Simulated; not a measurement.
**Calculated gradients around a point defect for MgF2 with Te replacing F**

Defect: Te replacing F, cell charge -1, 36 atoms; a supercell of MgF2 (rutile type, P4_2/mnm) built from an entry of the Crystallography Open Database (COD), with the ions relaxed around the defect (PBE).

Space group Pmm2 (No. 25); a = 6.5407, b = 9.1560, c = 6.5407 Å.

```csv
site,Wyckoff,site symmetry,x,y,z
Mg1,1a,mm2,0.0000,0.0000,0.9292
Mg2,2g,m..,0.0000,0.3318,0.0161
Mg4,1c,mm2,0.5000,0.0000,0.4929
Mg5,2h,m..,0.5000,0.3372,0.5107
Mg7,2g,m..,0.0000,0.1936,0.5397
Mg8,1b,mm2,0.0000,0.5000,0.5006
Mg10,2h,m..,0.5000,0.1682,0.9880
Mg11,1d,mm2,0.5000,0.5000,0.0210
Te,1a,mm2,0.0000,0.0000,0.2770
F14,2g,m..,0.0000,0.3422,0.3136
F16,1c,mm2,0.5000,0.0000,0.7979
F17,2h,m..,0.5000,0.3498,0.8108
F19,4i,1,0.3084,0.1792,0.5325
F20,2f,.m.,0.3034,0.5000,0.4938
F22,4i,1,0.7966,0.1817,0.9396
F23,2f,.m.,0.8018,0.5000,0.0271
F25,1a,mm2,0.0000,0.0000,0.6682
F26,2g,m..,0.0000,0.3581,0.7143
F28,1c,mm2,0.5000,0.0000,0.1885
F29,2h,m..,0.5000,0.3247,0.2042
```

One atom of each set is listed; the run and its k-mesh use a cell of 36 atoms with edges of 6.54, 6.54, 9.16 Å.

Level of theory: DFT, PBE, plane waves and PAW, scalar-relativistic, 420 eV cutoff, Γ-centred 3×3×2 k-points, Fermi–Dirac smearing 0.01 eV, cell charge -1.

C_Q = eQV_zz/h, which is 24.18 MHz for Q = 1 b and V_zz = 10²¹ V/m²; η = (V_xx − V_yy)/V_zz.

Moments used: Q(25Mg) = 199.4 mb. A dash for C_Q marks nuclei without such a moment.

The last gradient column comes from a run on the pure host: its own cell of 6 atoms at the same lattice, PBE, 7×7×11 k-points, ions relaxed with PBE. Small differences can come from the two k-meshes. Its pressure is 5 GPa.

Question: List the sites by distance from the defect with their parameters.

Answer: The run is not spin-polarised.

```json
{"site": "Te", "atoms alike": "1", "distance (Å)": "0.00", "to the next image (Å)": "6.54", "V_zz (10²¹ V/m²)": "-12.06", "η": "0.22", "C_Q (MHz)": "–", "V_zz (η) in the pure host": "F -4.90 (0.34)"}
{"site": "Mg1", "atoms alike": "1", "distance (Å)": "2.28", "to the next image (Å)": "4.27", "V_zz (10²¹ V/m²)": "-6.53", "η": "0.11", "C_Q (MHz)": "-31.5", "V_zz (η) in the pure host": "0.73 (0.24)"}
{"site": "Mg7", "atoms alike": "2", "distance (Å)": "2.47", "to the next image (Å)": "5.14", "V_zz (10²¹ V/m²)": "-2.11", "η": "0.27", "C_Q (MHz)": "-10.2", "V_zz (η) in the pure host": "0.73 (0.24)"}
{"site": "F25", "atoms alike": "1", "distance (Å)": "2.56", "to the next image (Å)": "3.98", "V_zz (10²¹ V/m²)": "5.75", "η": "0.05", "C_Q (MHz)": "–", "V_zz (η) in the pure host": "-4.90 (0.34)"}
{"site": "F22", "atoms alike": "4", "distance (Å)": "3.07", "to the next image (Å)": "4.83", "V_zz (10²¹ V/m²)": "-5.76", "η": "0.38", "C_Q (MHz)": "–", "V_zz (η) in the pure host": "-4.90 (0.34)"}
{"site": "F19", "atoms alike": "4", "distance (Å)": "3.09", "to the next image (Å)": "5.09", "V_zz (10²¹ V/m²)": "-5.38", "η": "0.52", "C_Q (MHz)": "–", "V_zz (η) in the pure host": "-4.90 (0.34)"}
{"site": "F14", "atoms alike": "2", "distance (Å)": "3.14", "to the next image (Å)": "6.03", "V_zz (10²¹ V/m²)": "5.11", "η": "0.56", "C_Q (MHz)": "–", "V_zz (η) in the pure host": "-4.90 (0.34)"}
{"site": "F28", "atoms alike": "1", "distance (Å)": "3.32", "to the next image (Å)": "3.32", "V_zz (10²¹ V/m²)": "-6.71", "η": "0.27", "C_Q (MHz)": "–", "V_zz (η) in the pure host": "-4.90 (0.34)"}
{"site": "Mg2", "atoms alike": "2", "distance (Å)": "3.48", "to the next image (Å)": "5.71", "V_zz (10²¹ V/m²)": "-0.99", "η": "0.07", "C_Q (MHz)": "-4.77", "V_zz (η) in the pure host": "0.73 (0.24)"}
{"site": "F17", "atoms alike": "2", "distance (Å)": "5.50", "to the next image (Å)": "5.50", "V_zz (10²¹ V/m²)": "-5.07", "η": "0.54", "C_Q (MHz)": "–", "V_zz (η) in the pure host": "-4.90 (0.34)"}
{"site": "Mg11", "atoms alike": "1", "distance (Å)": "5.87", "to the next image (Å)": "5.87", "V_zz (10²¹ V/m²)": "0.53", "η": "0.65", "C_Q (MHz)": "2.54", "V_zz (η) in the pure host": "0.73 (0.24)"}
```

The nearest sites are listed, then the nearest (where missing) and the farthest of each element: 11 of 20 sites, with |V_zz| up to 5.19 on the others.

Against the pure host, among the host's own atoms, the gradient tensor moves most on Mg1 at 2.28 Å, by 6.25 along its most changed direction (V_zz from 0.73 to -6.53, now along another axis); on Mg11, the farthest listed (5.87 Å), it moves by 0.20. On Mg1, Mg7, F25, F14 and Mg2 the largest value lies along another axis than in the host, so the two V_zz can't be compared directly.

The impurity has 3 Mg at 2.28–2.47 Å.

The defect repeats with the cell of 36 atoms, so it feels its images. F28, F17 and Mg11 lie about as near to a second image as to the first, so V_zz and η there (zeros too) aren't those beside a lone defect. The relaxation keeps the site symmetry mm2 of the start, so the impurity can move only along its axis; a start off the site could end lower. A uniform background compensates the cell's charge. Without spin–orbit coupling the gradients at and beside Te can be off by some per cent, at some sites by more. The cell keeps the host's lattice, and with the defect in it the PBE pressure is 13 GPa (in a charged cell this depends on the convention for the mean potential).

Of two timed runs behind this (inputs of 6 to 36 atoms), the shorter needed 9.2 s of wall time and the longer 3.8 min, on one thread of Arm Neoverse V2 or Intel Xeon Platinum 8375C (Ice Lake). Launch command: `dft run input.yaml --threads 1 --pin off --max-ram 3072MiB --backend cpu --events-out ev --progress --plain --runs-dir out`. The machines were shared, so the times are rough. The program was a development build.
